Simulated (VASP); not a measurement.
Bi2O3:

```
Bi O
1.0
     3.85352    0.00000    0.00000
    -1.92676    3.33725    0.00000
     0.00000    0.00000    5.92726
Bi O
2 3
Direct
  0.33333 0.66667 0.24352
  0.66667 0.33333 0.75648
  0.00000 0.00000 0.00000
  0.33333 0.66667 0.63152
  0.66667 0.33333 0.36848
```

Measurements of this composition are mostly on another form, of space group No. 14.

| Item | Value |
| --- | --- |
| Program | VASP 6.6.1 |
| Task | single point |
| Functional | PBE |
| Potentials or basis | VASP PAW PBE potentials, release 64 (Bi_d, O) |
| Cutoff | 520 eV |
| k mesh | 8 × 8 × 5 |
| Occupations | fermi-dirac, width 0.05 eV |
| Spin | no spin polarisation |

On this cell: pressure 4.7 GPa; largest force 0.214 eV/Å; band gap on the k mesh 1.32 eV, indirect (least direct gap 1.74 eV).

The same run follows on a disturbed copy (atoms moved at random, drawn with an rms of 0.05 Å):

```
Bi O
1.0
     3.85352    0.00000    0.00000
    -1.92676    3.33725    0.00000
     0.00000    0.00000    5.92726
Bi O
2 3
Direct
  0.33399 0.66540 0.24856
  0.66904 0.32950 0.76043
  0.00334 0.01002 0.99167
  0.32752 0.65847 0.63777
  0.65584 0.32165 0.36780
```

Problem. What does the disturbed cell give?

Solution. The energy moves by +4.9 meV/atom; pressure 5.0 GPa; largest force 0.389 eV/Å; band gap on the k mesh 1.30 eV, indirect (least direct gap 1.74 eV).

Forces on the atoms (eV/Å):
```
Bi  -0.047 -0.166 -0.243
Bi  -0.067 -0.088  0.316
O   -0.059 -0.198  0.270
O    0.051  0.174 -0.344
O    0.122  0.280  0.001
```

Stress tensor (GPa, compression positive):
```
 4.93 -0.10 -0.05
-0.10  5.38  0.09
-0.05  0.09  4.78
```

Caveats: spin-orbit coupling is left out, which as a rule narrows the gap of such compounds by several tenths of an eV; an odd mesh through Γ misses points on the zone boundary, where band edges often lie.

Timing: of two timed runs behind this (PBE single point; inputs of 5 atoms), the shorter took 2.3 min of wall time and the longer 10 min, on one MPI rank of Intel Xeon Platinum 8375C (Ice Lake). Launch command: `mpirun -np 1 vasp_std > vasp.out`. The hosts were shared with other jobs, which can slow a run.
